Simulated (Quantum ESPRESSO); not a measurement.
**PIr2 under changes of volume**

One of the cells (14.131 Å³/atom); the others are scaled copies at fixed shape and fractional positions:

```
CELL_PARAMETERS angstrom
0.00000 2.76750 2.76750
2.76750 0.00000 2.76750
2.76750 2.76750 0.00000
ATOMIC_POSITIONS crystal
Ir 0.75000 0.75000 0.75000
Ir 0.25000 0.25000 0.25000
P 0.00000 0.00000 0.00000
```

* Program: Quantum ESPRESSO 7.5
* Functional: LDA
* Potentials or basis: GBRV 1.5 LDA
* Cutoff: 612 eV
* Density cutoff: 4898 eV
* k mesh: 8 × 8 × 8
* Occupations: fermi-dirac, width 0.05 eV
* Spin: no spin polarisation

| volume (Å³/atom) | energy over the lowest point (meV/atom) | pressure (GPa) |
| --- | --- | --- |
| 13.283 | ? | ? |
| 13.566 | 9.21 | 8.7 |
| 13.848 | 0.00 | 1.7 |
| 14.131 | 2.52 | -4.6 |
| 14.414 | 15.44 | -10.1 |
| 14.696 | 37.61 | -15.1 |
| 14.979 | 67.93 | -19.4 |

Question: What does the run at 13.283 Å³/atom give?

Answer: Energy over the lowest point 31.61 meV/atom; pressure 16.6 GPa.

Worked out: A Birch-Murnaghan fit of order 3 (a polynomial in V^(-2/3)) to the other rows has its minimum at 13.92 Å³/atom with B0 = V·E''(V) = 317 GPa and B' = 5.0. It gives 31.76 meV/atom at 13.283 Å³/atom, against the run's 31.61, and -dE/dV = 16.9 GPa, against 16.6.

Energies are extrapolated to zero smearing.

Timing: 7 timed runs behind this (LDA single point; inputs of 3 atoms) needed 9.7 to 15 s of wall time each (median 11 s), on 2 MPI ranks of Arm Neoverse V2. Launch command: `OMP_NUM_THREADS=1 mpirun -n 2 pw.x -nk 2 -in pw.in > pw.out`. The hosts were shared with other jobs, which can slow a run.
